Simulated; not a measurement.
Computed with an electronic-structure code, DFT PBE, scalar-relativistic, plane waves, PAW. All cells share a 420 eV cutoff and Γ-centred k meshes spaced at most about 0.3 Å⁻¹ (about 0.25 or finer for metals, 2π included). No spin polarisation.

All energies are static (0 K, no zero-point motion).

Question: Order these relaxed structures of BaB6 by energy, lowest first, with the energy over the lowest of them.
1.

```
CELL_PARAMETERS angstrom
4.08142 0.00000 0.00000
0.00000 4.08142 0.00000
0.00000 0.00000 4.54419
ATOMIC_POSITIONS crystal
Ba 0.50000 0.50000 0.00000
B 0.22270 0.22270 0.50000
B 0.77730 0.77730 0.50000
B 0.77730 0.22270 0.50000
B 0.22270 0.77730 0.50000
B 0.00000 0.00000 0.78400
B 0.00000 0.00000 0.21599
```

2.

```
CELL_PARAMETERS angstrom
3.42849 0.00000 0.00000
-1.71425 2.96916 0.00000
0.00000 0.00000 9.70323
ATOMIC_POSITIONS crystal
Ba 0.00000 0.00000 0.00000
B 0.50000 0.00000 0.26522
B 0.00000 0.50000 0.26522
B 0.50000 0.50000 0.26522
B 0.00000 0.50000 0.73478
B 0.50000 0.00000 0.73478
B 0.50000 0.50000 0.73478
```

3.

```
CELL_PARAMETERS angstrom
5.09498 0.00000 0.00000
-2.54749 4.41238 0.00000
0.00000 0.00000 5.23520
ATOMIC_POSITIONS crystal
Ba 0.00000 0.00000 0.00000
B 0.33583 0.00000 0.50000
B 0.00000 0.33583 0.50000
B 0.66417 0.66417 0.50000
B 0.66417 0.00000 0.50000
B 0.00000 0.66417 0.50000
B 0.33583 0.33583 0.50000
```

Answer: 1 (0 meV/atom), 3 (102 meV/atom), 2 (117 meV/atom). Forms: cell 1 P4/mmm; cell 3 P6/mmm; cell 2 P6/mmm. Counting B atoms around Ba (those within 1.25 times the shortest such distance or 1.15 times the sum of covalent radii; a plus sign parts nearer from farther groups): cell 1 has Ba 8+8; cell 3 has Ba 12; cell 2 has Ba 12. Cell 1 holds B–B chains (shortest 1.82 Å); cell 3 holds B–B nets (shortest 1.67 Å); cell 2 holds B–B nets (shortest 1.71 Å). All come from invented guesses. The lowest form computed isn't among them: it has space group Pm-3m (No. 221), 11.1 Å³/atom, is reached from a Materials Project cell and lies 0.83 eV/atom below the best shown. Even the lowest of the cells shown lies +0.40 eV/atom against the elements.

The k mesh leaves some 4 meV/atom of noise in the energy of each metallic cell. Weakly bound directions are ill-defined at this level, which has no dispersion term (P6/mmm at 14.1 Å³/atom), and this can change margins and order among such cells. Cells relaxed within their symmetry can be saddle points. Some structure types and database cells were kept out of the candidates from the start, so a known form may be missing.
